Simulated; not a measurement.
The system is MnI2.

```
I Mn
1.0
     4.16000    0.00000    0.00000
    -2.08000    3.60267    0.00000
     0.00000    0.00000    6.82000
I Mn
2 1
Cartesian
  2.0800 1.2009 5.1150
  0.0000 2.4018 1.7050
  0.0000 0.0000 0.0000
```

Base run:

```yaml
Program: an electronic-structure code
Functional: r2SCAN
Potentials_or_basis: all-electron LAPW, scalar-relativistic
Cutoff: 190 eV (chosen from the basis error)
Basis_error_allowed: 0.002 eV/atom
k_mesh: 7 × 7 × 4
Occupations: fermi-dirac, width 0.05 eV
Spin: collinear spin, ferromagnetic start
Starting_moments: "[0.0, 0.0, 4.0] μB"
```

Its results: band gap on the k mesh 2.14 eV, indirect (least direct gap 2.29 eV); pressure -0.6 GPa; net moment 5.00 μB per cell; site moments I +0.09; Mn +4.67 μB; largest force 0.361 eV/Å.

Problem. The run is repeated on the same cell with these changes: functional from r2SCAN to PBEsol. What comes out?

Solution. Band gap on the k mesh 1.12 eV, indirect (least direct gap 1.26 eV); pressure -2.5 GPa; net moment 5.00 μB per cell; site moments I +0.12; Mn +4.57 μB; largest force 0.532 eV/Å.

r2SCAN gives the wider gap, since meta-GGAs in the generalised Kohn-Sham scheme recover part of the derivative discontinuity.

Caveats: spin-orbit coupling is left out, which moves the levels of the heavy elements; the cell's inner coordinates are idealised or old, which leaves forces on the atoms; this functional lacks dispersion, which binds the layers, so the pressure and a relaxed spacing across them are unreliable (some runs).

Wall-clock times with 3 atoms in the input: PBEsol band structure, 12 s; r2SCAN band structure, 13 s. They ran on 4 threads of Intel Xeon 6975P-C (Granite Rapids). Launch command: `dft run input.yaml --threads 4 --pin off --max-ram 12288MiB --backend cpu --events-out ev --progress --plain --runs-dir out`. The times give a sense of scale, and aren't a controlled comparison. The hosts were shared, and the program was a development build.
